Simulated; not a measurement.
## RbMgCl3: Field gradients at the nuclei

The cell is a Materials Project structure (computed, not necessarily an observed phase).

```xyz
20
Lattice="7.0954 0.0000 0.0000 -3.5477 6.1448 0.0000 0.0000 0.0000 11.8695" Properties=species:S:1:pos:R:3 pbc="T T T"
Rb    0.0000    0.0000    0.0000
Rb    0.0000    0.0000    5.9347
Rb    0.0000    4.0965    8.9021
Rb    3.5477    2.0483    2.9674
Mg    0.0000    4.0965    1.4031
Mg    3.5477    2.0483    7.3378
Mg    3.5477    2.0483   10.4664
Mg    0.0000    4.0965    4.5317
Cl    3.5477    0.0000    0.0000
Cl    1.7738    3.0724    5.9347
Cl   -1.7738    3.0724    5.9347
Cl   -1.7738    3.0724    0.0000
Cl    1.7738    3.0724    0.0000
Cl    3.5477    0.0000    5.9347
Cl    0.0000    2.1392    2.9674
Cl    5.2428    1.0696    8.9021
Cl    1.8526    1.0696    8.9021
Cl    1.6951    5.0752    2.9674
Cl   -1.6951    5.0752    2.9674
Cl    3.5477    4.0056    8.9021
```

Sites (sets of like atoms) are named by element and the number of their first atom in this list.

Computed with an electronic-structure code: DFT, PBE, plane waves and PAW, scalar-relativistic, 420 eV cutoff, Γ-centred 5×5×3 k-points, Fermi–Dirac smearing 0.02 eV.

V_zz is the principal component of the electric field gradient with the largest magnitude, η = (V_xx − V_yy)/V_zz and C_Q = eQV_zz/h. Directions are in the Cartesian axes of the cell vectors above, for the atom listed; none is given where the gradient is under 0.02 or η is above 0.95.

Question: What field gradients does the calculation give at each kind of site?

Answer: 

```csv
site,first atom,first shell,V_zz (10²¹ V/m²),η,"direction of V_zz (x, y, z)"
Rb1,1,12 Cl at 3.55–3.66 Å,0.86,0.00,0.00 0.00 1.00
Rb3,3,12 Cl at 3.55–3.61 Å,0.78,0.00,0.00 0.00 1.00
Mg,5,6 Cl at 2.48–2.51 Å,-0.14,0.00,0.00 0.00 1.00
Cl9,9,"2 Mg at 2.48 Å, angle 180°",8.68,0.07,0.00 0.83 -0.55
Cl15,15,"2 Mg at 2.51 Å, angle 77°",-5.10,0.11,1.00 0.00 0.00
```

An axis of threefold or higher order runs through Rb1, Rb3 and Mg, so V_zz lies along it and η is zero. At Cl9 V_zz points along the line of its two bonds (within 1°). At Cl15 V_zz stands upright on the plane of its two bonds (within 1°).

Without spin–orbit coupling (the program notes it for Rb) the gradients can shift by some per cent, and by up to a factor of two, as the program warns.

The run behind this (20 atoms in its input) took 43 s of wall time on one thread of Arm Neoverse V1. Command: `dft run input.yaml --threads 1 --pin off --max-ram 2560MiB --backend cpu --events-out ev --progress --plain --runs-dir out`. The host was shared, so the time is rough. The program was a development build.
